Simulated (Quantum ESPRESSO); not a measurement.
# KNbO3 (Pm-3m) in Quantum ESPRESSO: notebook, part 4 of 4

Quantum ESPRESSO 7.5. The steps go on from the part before.

**6. Dielectric tensor, PBEsol, spin-orbit coupling, no magnetisation**

pw.in

```
&CONTROL
  calculation = 'scf'
  prefix = 'pwscf'
  outdir = './tmp'
  pseudo_dir = './pseudo'
  tprnfor = .true.
  tstress = .true.
  disk_io = 'low'
/
&SYSTEM
  ibrav = 0
  nat = 5
  ntyp = 3
  ecutwfc = 84
  nbnd = 56
  occupations = 'smearing'
  smearing = 'fd'
  degauss = 0.00367493
  noncolin = .true.
  lspinorb = .true.
/
&ELECTRONS
  conv_thr = 1d-09
  electron_maxstep = 120
  mixing_beta = 0.5
/
ATOMIC_SPECIES
Nb    92.9064 Nb.upf
K     39.0983 K.upf
O     15.9990 O.upf
CELL_PARAMETERS angstrom
   4.0291827800    0.0000000000    0.0000000000
   0.0000000000    4.0291827800    0.0000000000
   0.0000000000    0.0000000000    4.0291827800
ATOMIC_POSITIONS crystal
Nb     0.5000000000    0.5000000000    0.5000000000
K      0.0000000000    0.0000000000    0.0000000000
O      0.5000000000    0.5000000000    0.0000000000
O      0.5000000000    0.0000000000    0.5000000000
O      0.0000000000    0.5000000000    0.5000000000
K_POINTS automatic
6 6 6 1 1 1
```

scf2.in

```
&CONTROL
  calculation = 'scf'
  prefix = 'pwscf'
  outdir = './tmp'
  pseudo_dir = './pseudo'
  tprnfor = .true.
  tstress = .true.
  disk_io = 'low'
/
&SYSTEM
  ibrav = 0
  nat = 5
  ntyp = 3
  ecutwfc = 84
  nbnd = 56
  occupations = 'fixed'
  noncolin = .true.
  lspinorb = .true.
/
&ELECTRONS
  conv_thr = 1d-13
  electron_maxstep = 120
  mixing_beta = 0.5
  startingpot = 'file'
  startingwfc = 'file'
/
ATOMIC_SPECIES
Nb    92.9064 Nb.upf
K     39.0983 K.upf
O     15.9990 O.upf
CELL_PARAMETERS angstrom
   4.0291827800    0.0000000000    0.0000000000
   0.0000000000    4.0291827800    0.0000000000
   0.0000000000    0.0000000000    4.0291827800
ATOMIC_POSITIONS crystal
Nb     0.5000000000    0.5000000000    0.5000000000
K      0.0000000000    0.0000000000    0.0000000000
O      0.5000000000    0.5000000000    0.0000000000
O      0.5000000000    0.0000000000    0.5000000000
O      0.0000000000    0.5000000000    0.5000000000
K_POINTS automatic
6 6 6 1 1 1
```

ph.in

```
dielectric of KNbO3
&INPUTPH
  prefix = 'pwscf'
  outdir = './tmp'
  tr2_ph = 1d-16
  fildyn = 'dyn'
  niter_ph = 60
  alpha_mix(1) = 0.7
  epsil = .true.
  trans = .false.
  zeu = .true.
/
0.0000000000 0.0000000000 0.0000000000
```

Potentials or basis: PseudoDojo 0.4 FR PBEsol standard.

The run is started by

```
> OMP_NUM_THREADS=1 pw.x -in pw.in > pw.out
> OMP_NUM_THREADS=1 pw.x -in scf2.in > scf2.out
> OMP_NUM_THREADS=1 ph.x -in ph.in > ph.out
```

pw.out:

```text
This program is part of the open-source Quantum ESPRESSO suite
     for quantum simulation of materials; please cite
[... 9 lines left out ...]
     --------------------
     sticks:   dense  smooth     PW     G-vecs:    dense   smooth      PW
     Sum        1565    1565    437                45961    45961    6931

     Using Slab Decomposition

     bravais-lattice index     =            0
     lattice parameter (alat)  =       7.6141  a.u.
     unit-cell volume          =     441.4154 (a.u.)^3
     number of atoms/cell      =            5
     number of atomic types    =            3
     number of electrons       =        40.00
     number of Kohn-Sham states=           56
     kinetic-energy cutoff     =      84.0000  Ry
     charge density cutoff     =     336.0000  Ry
     scf convergence threshold =      1.0E-09
     mixing beta               =       0.5000
     number of iterations used =            8  plain     mixing
     Exchange-correlation= PBESOL
                           (   1   4  10   8   0   0   0)
     Non magnetic calculation with spin-orbit

     celldm(1)=   7.614052  celldm(2)=   0.000000  celldm(3)=   0.000000
     celldm(4)=   0.000000  celldm(5)=   0.000000  celldm(6)=   0.000000

     crystal axes: (cart. coord. in units of alat)
               a(1) = (   1.000000   0.000000   0.000000 )
               a(2) = (   0.000000   1.000000   0.000000 )
               a(3) = (   0.000000   0.000000   1.000000 )

     reciprocal axes: (cart. coord. in units 2 pi/alat)
               b(1) = (  1.000000  0.000000  0.000000 )
               b(2) = (  0.000000  1.000000  0.000000 )
               b(3) = (  0.000000  0.000000  1.000000 )

     PseudoPot. # 1 for Nb read from file:
     Nb.upf
     Pseudo is Norm-conserving + core correction, Zval = 13.0
     Generated using ONCVPSP code by D. R. Hamann
     Using radial grid of 1660 points, 10 beta functions with:
                l(1) =   0
                l(2) =   0
                l(3) =   1
                l(4) =   1
                l(5) =   1
                l(6) =   1
                l(7) =   2
                l(8) =   2
                l(9) =   2
               l(10) =   2

     PseudoPot. # 2 for K  read from file:
     K.upf
     Pseudo is Norm-conserving + core correction, Zval =  9.0
     Generated using ONCVPSP code by D. R. Hamann
     Using radial grid of 2250 points, 10 beta functions with:
                l(1) =   0
                l(2) =   0
                l(3) =   1
                l(4) =   1
                l(5) =   1
                l(6) =   1
                l(7) =   2
                l(8) =   2
                l(9) =   2
               l(10) =   2

     PseudoPot. # 3 for O  read from file:
     O.upf
     Pseudo is Norm-conserving + core correction, Zval =  6.0
     Generated using ONCVPSP code by D. R. Hamann
     Using radial grid of  936 points,  8 beta functions with:
                l(1) =   0
                l(2) =   0
                l(3) =   1
                l(4) =   1
                l(5) =   1
                l(6) =   1
                l(7) =   2
                l(8) =   2

     atomic species   valence    mass     pseudopotential
     Nb               13.00    92.90640     Nb( 1.00)
     K                 9.00    39.09830     K ( 1.00)
     O                 6.00    15.99900     O ( 1.00)

     48 Sym. Ops., with inversion, found

   Cartesian axes

     site n.     atom                  positions (alat units)
         1        Nb     tau(   1) = (   0.5000000   0.5000000   0.5000000  )
         2        K      tau(   2) = (   0.0000000   0.0000000   0.0000000  )
         3        O      tau(   3) = (   0.5000000   0.5000000   0.0000000  )
         4        O      tau(   4) = (   0.5000000   0.0000000   0.5000000  )
         5        O      tau(   5) = (   0.0000000   0.5000000   0.5000000  )

     number of k points=    10  Fermi-Dirac smearing, width (Ry)=  0.0037
                       cart. coord. in units 2pi/alat
        k(    1) = (   0.0833333   0.0833333   0.0833333), wk =   0.0370370
        k(    2) = (   0.0833333   0.0833333   0.2500000), wk =   0.1111111
        k(    3) = (   0.0833333   0.0833333   0.4166667), wk =   0.1111111
        k(    4) = (   0.0833333   0.2500000   0.2500000), wk =   0.1111111
        k(    5) = (   0.0833333   0.2500000   0.4166667), wk =   0.2222222
        k(    6) = (   0.0833333   0.4166667   0.4166667), wk =   0.1111111
        k(    7) = (   0.2500000   0.2500000   0.2500000), wk =   0.0370370
        k(    8) = (   0.2500000   0.2500000   0.4166667), wk =   0.1111111
        k(    9) = (   0.2500000   0.4166667   0.4166667), wk =   0.1111111
        k(   10) = (   0.4166667   0.4166667   0.4166667), wk =   0.0370370

     Dense  grid:    45961 G-vectors     FFT dimensions: (  45,  45,  45)

     Initial potential from superposition of free atoms

     starting charge      39.9789, renormalised to      40.0000
     Starting wfcs are   54 randomized atomic wfcs +    2 random wfcs

     Self-consistent Calculation

     iteration #  1     ecut=    84.00 Ry     beta= 0.50
     Davidson diagonalization with overlap
     ethr =  1.00E-02,  avg # of iterations =  7.0

     total energy              =    -282.98847801 Ry
     estimated scf accuracy    <       2.31248071 Ry

     iteration #  2     ecut=    84.00 Ry     beta= 0.50
     Davidson diagonalization with overlap
     ethr =  5.78E-03,  avg # of iterations =  2.1

     total energy              =    -283.19978698 Ry
     estimated scf accuracy    <       2.92293705 Ry

     iteration #  3     ecut=    84.00 Ry     beta= 0.50
     Davidson diagonalization with overlap
     ethr =  5.78E-03,  avg # of iterations =  1.9
[... 57 lines left out ...]
     total energy              =    -283.86074367 Ry
     estimated scf accuracy    <       0.00000019 Ry

     iteration # 12     ecut=    84.00 Ry     beta= 0.50
     Davidson diagonalization with overlap
     ethr =  2.88E-10,  avg # of iterations =  2.1

     total energy              =    -283.86074370 Ry
     estimated scf accuracy    <          2.3E-09 Ry

     iteration # 13     ecut=    84.00 Ry     beta= 0.50
     Davidson diagonalization with overlap
     ethr =  5.82E-12,  avg # of iterations =  5.1

     End of self-consistent calculation

          k = 0.0833 0.0833 0.0833 (  5704 PWs)   bands (ev):

   -46.7251 -46.7251 -24.2861 -24.2861 -22.1831 -22.1831 -22.1825 -22.1825
   -19.0291 -19.0291  -8.8257  -8.8257  -8.3903  -8.3903  -8.3841  -8.3841
    -2.8126  -2.8126  -2.5626  -2.5626  -2.5369  -2.5369   5.5152   5.5152
     5.6989   5.6989   5.7479   5.7479   6.6575   6.6575   6.6671   6.6671
     6.9993   6.9993   7.1178   7.1178   7.2198   7.2198   7.2473   7.2473
     9.9146   9.9146   9.9769   9.9769  10.0648  10.0648  13.7659  13.7659
    13.7735  13.7735  14.9599  14.9599  16.3048  16.3048  16.3053  16.3053

          k = 0.0833 0.0833 0.2500 (  5720 PWs)   bands (ev):

   -46.7242 -46.7242 -24.2991 -24.2991 -22.2236 -22.2236 -22.1806 -22.1806
   -19.0187 -19.0187  -8.7625  -8.7625  -8.3768  -8.3768  -8.0648  -8.0648
    -2.7931  -2.7931  -2.5532  -2.5532  -2.4991  -2.4991   4.4540   4.4540
     5.4388   5.4388   5.6032   5.6032   6.0105   6.0105   6.0770   6.0770
     6.6918   6.6918   6.9648   6.9648   7.0512   7.0512   7.1536   7.1536
    10.0201  10.0201  11.0137  11.0137  11.0909  11.0909  13.7758  13.7758
    15.1205  15.1205  15.9730  15.9730  16.8647  16.8647  16.9754  16.9754
[... 63 lines left out ...]
   -46.7206 -46.7206 -24.3488 -24.3488 -22.2973 -22.2973 -22.2557 -22.2557
   -18.9925 -18.9925  -8.1036  -8.1036  -7.6709  -7.6709  -7.5784  -7.5784
    -2.9113  -2.9113  -2.6855  -2.6855  -2.6149  -2.6149   3.0158   3.0158
     3.3992   3.3992   4.0612   4.0612   4.5869   4.5869   4.6943   4.6943
     4.7970   4.7970   7.5071   7.5071   7.5431   7.5431   7.9792   7.9792
    12.4601  12.4601  12.5370  12.5370  13.0497  13.0497  16.6044  16.6044
    17.6170  17.6170  17.7476  17.7476  17.8625  17.8625  18.4667  18.4667

          k = 0.4167 0.4167 0.4167 (  5748 PWs)   bands (ev):

   -46.7197 -46.7197 -24.3608 -24.3608 -22.2949 -22.2949 -22.2947 -22.2947
   -18.9866 -18.9866  -7.7033  -7.7033  -7.5673  -7.5673  -7.5366  -7.5366
    -3.0059  -3.0059  -2.7753  -2.7753  -2.7388  -2.7388   3.0172   3.0172
     3.0264   3.0264   3.7704   3.7704   4.2488   4.2488   4.3480   4.3480
     4.3499   4.3499   7.9438   7.9438   7.9589   7.9589   8.0185   8.0185
    13.0237  13.0237  13.0568  13.0568  13.1704  13.1704  17.1009  17.1009
    17.1449  17.1449  17.1520  17.1520  18.4424  18.4425  18.4481  18.4481

     the Fermi energy is     8.9869 ev

!    total energy              =    -283.86074370 Ry
     estimated scf accuracy    <          4.0E-10 Ry
     smearing contrib. (-TS)   =      -0.00000000 Ry
     internal energy E=F+TS    =    -283.86074370 Ry

     The total energy is F=E-TS. E is the sum of the following terms:
     one-electron contribution =     -72.82265572 Ry
     hartree contribution      =      57.54185895 Ry
     xc contribution           =     -63.31953256 Ry
     ewald contribution        =    -205.26041437 Ry

     convergence has been achieved in  13 iterations

     Forces acting on atoms (cartesian axes, Ry/au):

     atom    1 type  1   force =     0.00000000    0.00000000    0.00000000
     atom    2 type  2   force =     0.00000000    0.00000000    0.00000000
     atom    3 type  3   force =     0.00000000    0.00000000    0.00000000
     atom    4 type  3   force =     0.00000000    0.00000000    0.00000000
     atom    5 type  3   force =     0.00000000    0.00000000    0.00000000

     Total force =     0.000000     Total SCF correction =     0.000000

     Computing stress (Cartesian axis) and pressure

          total   stress  (Ry/bohr**3)                   (kbar)     P=      -58.33
  -0.00039649   0.00000000   0.00000000          -58.33        0.00        0.00
   0.00000000  -0.00039649   0.00000000            0.00      -58.33        0.00
   0.00000000   0.00000000  -0.00039649            0.00        0.00      -58.33

=------------------------------------------------------------------------------=
   JOB DONE.
=------------------------------------------------------------------------------=
```

Results:

| Property | Result |
| --- | --- |
| Free energy | -3862.1222 eV |
| Pressure | -5.8 GPa |
| Electronic dielectric tensor (diagonal) | 6.47 |
| Born charges (mean of the diagonal) | Nb +9.59; K +1.14; O -3.57 e |

Electronic dielectric tensor:
```
6.47 0.00 0.00
0.00 6.47 0.00
0.00 0.00 6.47
```

Born effective charge tensors (e):
atom 1, Nb
```
9.59 0.00 0.00
0.00 9.59 0.00
0.00 0.00 9.59
```
atom 2, K
```
1.14 0.00 0.00
0.00 1.14 0.00
0.00 0.00 1.14
```
atom 3, O
```
-1.71  0.00  0.00
 0.00 -1.71  0.00
 0.00  0.00 -7.28
```
atom 4, O
```
-1.71  0.00  0.00
 0.00 -7.28  0.00
 0.00  0.00 -1.71
```
atom 5, O
```
-7.28  0.00  0.00
 0.00 -1.71  0.00
 0.00  0.00 -1.71
```

Caveat: the cell is more than 3 GPa from zero pressure, which shifts response properties.

**7. Overview**

```tsv
task	level	potentials or basis	spin	U	cell	k mesh	start of the occupations	hubbard projectors	mixing beta	q mesh	pressure (GPa)
Hubbard U by linear response	PBEsol+U	PseudoDojo 0.4.1 SR PBEsol standard	off	Nb d U = 0.0001 eV	as given	6 × 6 × 6	default	atomic	0.3	1 × 1 × 1	-5.9
phonons	rev-vdW-DF2	PseudoDojo 0.4.1 SR PBE standard	off	-	relaxed	4 × 4 × 4, shifted	-	-	0.5	-	0.0
phonons	vdW-DF-cx	PseudoDojo 0.4.1 SR PBE standard	off	-	relaxed	4 × 4 × 4, shifted	-	-	0.5	-	0.0
phonons	RPBE	PseudoDojo 0.4.1 SR PBE standard	off	-	relaxed	6 × 6 × 6, shifted	-	-	0.5	-	0.0
dielectric tensor	PBEsol	PseudoDojo 0.4 FR PBEsol standard	SOC, no magnetisation	-	as given	6 × 6 × 6, shifted	-	-	0.5	-	-5.8
```

Alike in all rows: cutoff (eV) 1143; smearing fermi-dirac 0.05 eV.

Caveats: the potentials were made for another functional, which shifts forces and pressure (some runs); some modes are imaginary (some runs); the computed U isn't converged in cell size (some runs); the cell is more than 3 GPa from zero pressure, which shifts response properties (some runs).

Total energies depend on the potentials used, so only differences within one code and one set of settings carry meaning.
